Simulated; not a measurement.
## Re2C (P6_3/mmc)

All numbers below come from an electronic-structure code, DFT PBEsol, scalar-relativistic, plane waves, PAW.

Settings: cutoff 420 eV, Γ-centred mesh 12×12×4 on the computed 6-atom cell, Gaussian smearing of 0.10 eV; no spin polarisation.

The structure is relaxed at this level of theory with its symmetry kept. Whether it is the stable form of this composition wasn't checked.

Symmetry: P6_3/mmc, No. 194, hexagonal system. Conventional cell: a = 2.835 Å, b = 2.835 Å, c = 9.821 Å, α = 90.00°, β = 90.00°, γ = 120.00°. Around Re (site symmetry 3m) lie 3 C at 2.15 Å. Around C (site symmetry -6m2) lie 6 Re at 2.15 Å.

```
Volume per atom                                                   : 11.39 Å³
Formation energy from the elements' standard states (uncorrected) : -0.118 eV/atom
Kohn–Sham band gap                                                : none (metal)
Density of states at the Fermi level                              : 1.46 states/eV per cell
Löwdin character within 0.5 eV of the Fermi level                 : Re 5d 85 %, C 2p 11 %
Bulk modulus                                                      : 426 GPa
Its pressure derivative                                           : 4.5
```

Spin-orbit coupling is left out, which matters for the bands of heavy elements.

Cost: 11 of the runs behind this (inputs of 2 to 6 atoms) needed 0.39 to 47 s of wall time each (median 23 s), on 1 to 4 threads of Arm Neoverse V1 or Arm Neoverse V2 (where recorded). For example: PBEsol fixed-volume relaxation (7 runs), 15 to 25 s each on 2 threads; PBEsol single point, 47 s on 2 threads. This isn't a like-for-like benchmark. Some hosts were shared with other jobs. The program was a development build.
